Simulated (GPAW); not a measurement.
Moving the starting magnetic order in MnGe

```
CELL_PARAMETERS angstrom
4.72500 0.00000 0.00000
0.00000 4.72500 0.00000
0.00000 0.00000 4.72500
ATOMIC_POSITIONS crystal
Ge 0.15764 0.15764 0.15764
Ge 0.65764 0.34236 0.84236
Ge 0.84236 0.65764 0.34236
Ge 0.34236 0.84236 0.65764
Mn 0.86289 0.86289 0.86289
Mn 0.36289 0.63711 0.13711
Mn 0.13711 0.36289 0.63711
Mn 0.63711 0.13711 0.36289
```

The cell is a database's computed one, not the measured one.

Kept alike: task single point; functional PBEsol; k mesh 6 × 6 × 6; occupations fermi-dirac, width 0.05 eV. Program: GPAW, PAW data sets generated for this functional, cutoff 600 eV. The mesh is that of the run's cell of 8 atoms. No spin-orbit coupling.

| starting magnetic order | largest site moment (μB) | moment of the cell (μB) | free energy over the lowest row (meV/atom) |
| --- | --- | --- | --- |
| fm | 1.99 | 7.60 | 0.00 |
| fm larger moments | 1.99 | 7.60 | 0.00 |
| nm | 0.00 | 0.00 | 69.24 |

For a metal such a mesh leaves the last digits unconverged. Moments of the cell are magnitudes, and a label names the start alone. The runs hold the magnetic state that their start led to, which needn't be the lowest. The row without spin has no moments by construction. Site moments count inside each atom's sphere or projector.

Q: What does the starting magnetic order change here?

A: The largest site moment runs from 0.00 (nm) to 1.99 μB (fm; fm larger moments). The moment of the cell runs from 0.00 (nm) to 7.60 μB (fm; fm larger moments). The free energy is lowest at fm; fm larger moments, and 69.24 meV an atom higher at nm. Starts that end at one energy have found one state: fm; fm larger moments.

Time and hardware: 3 timed runs behind this (PBEsol single point; inputs of 8 atoms) took 2.3 to 5.5 min of wall time each, on one thread of AMD EPYC 9R45 (Zen 5). The hosts were shared with other jobs.
